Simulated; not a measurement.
# Ga2AsP: a vibration from a frozen displacement

These are results of an electronic-structure code, DFT PBEsol, scalar-relativistic, plane waves, PAW, not measurements. Settings: plane waves to 420 eV, k-mesh 12×12×12 (Γ-centred), Gaussian smearing 0.05 eV. No spin polarisation. Energies are free energies at this smearing, counted from the undisturbed cell; pressure is positive in compression.

Reference structure (as given, not relaxed at this level; it stands at -0.4 GPa, and it needn't be the usual structure):

```yaml
crystal:
  lattice:
    - [1.96511, 1.13456, 6.41726]
    - [-1.96511, 1.13456, 6.41726]
    - [0.00000, -2.26911, 6.41726]
  atoms:
    - { symbol: Ga, position: [0.99756, 0.99756, 0.99756] }
    - { symbol: Ga, position: [0.50249, 0.50249, 0.50249] }
    - { symbol: P, position: [0.62502, 0.62502, 0.62502] }
    - { symbol: As, position: [0.12493, 0.12493, 0.12493] }
```

Every Ga atom is moved by x along the Cartesian unit vector (0.000, -0.949, -0.316); the cell and all other atoms stay fixed. The cell's volume is 85.84 Å³; the moved atoms weigh 139.446 u together and the others 105.895 u.

| x (Å) | ΔE (meV/cell) | total force on the moved atoms along the move (eV/Å) | pressure (GPa) |
| --- | --- | --- | --- |
| -0.1000 | 83.98 | 1.5809 | -0.1306 |
| -0.0500 | 22.24 | 0.8646 | -0.3287 |
| 0.0000 | 0.00 | -0.0009 | -0.4024 |
| 0.0250 | 6.09 | -0.4929 | -0.3825 |
| 0.0750 | 57.77 | -1.6033 | -0.2077 |

Task: What frequency belongs to this motion?

Result: The force constant is k = −dF/dx = 18.891 eV/Å², from the parabola through x = -0.0500, 0 and 0.0250. In every cell the moved atoms swing against the rest, so the mass is μ = m₁m₂/(m₁ + m₂) = 60.188 u, and ν̃ = 521.5 cm⁻¹ × √(|k|/μ) = 292 cm⁻¹. Steps this long are already anharmonic: the energies of the same points give k = 18.354 eV/Å², so the harmonic k is uncertain by that gap or more. The pattern needn't be a normal mode: ν̃² is then a weighted mean of the squared nonzero frequencies at the zone centre of this cell, taken without macroscopic field, so it lies between the lowest and the highest of them.

Task: How far does the harmonic law reach?

Result: At x = -0.100 Å, kx²/2 = 94.45 meV against the computed 83.98 meV (-11.1 %): the well softens in this direction at large amplitude.

Cost: 5 of the runs behind this (PBEsol single point; inputs of 4 atoms) took 46 s to 5 min of wall time each (median 3.5 min), on one thread of Intel Xeon at 2.5 GHz (Skylake/Cascade Lake) or Intel Xeon at 2.7 GHz. Launch command: `dft run input.yaml --threads 1 --pin off --max-ram 2560MiB --backend cpu --events-out ev --progress --plain --runs-dir out`. The hosts were shared, so the times are rough. The program was a development build.
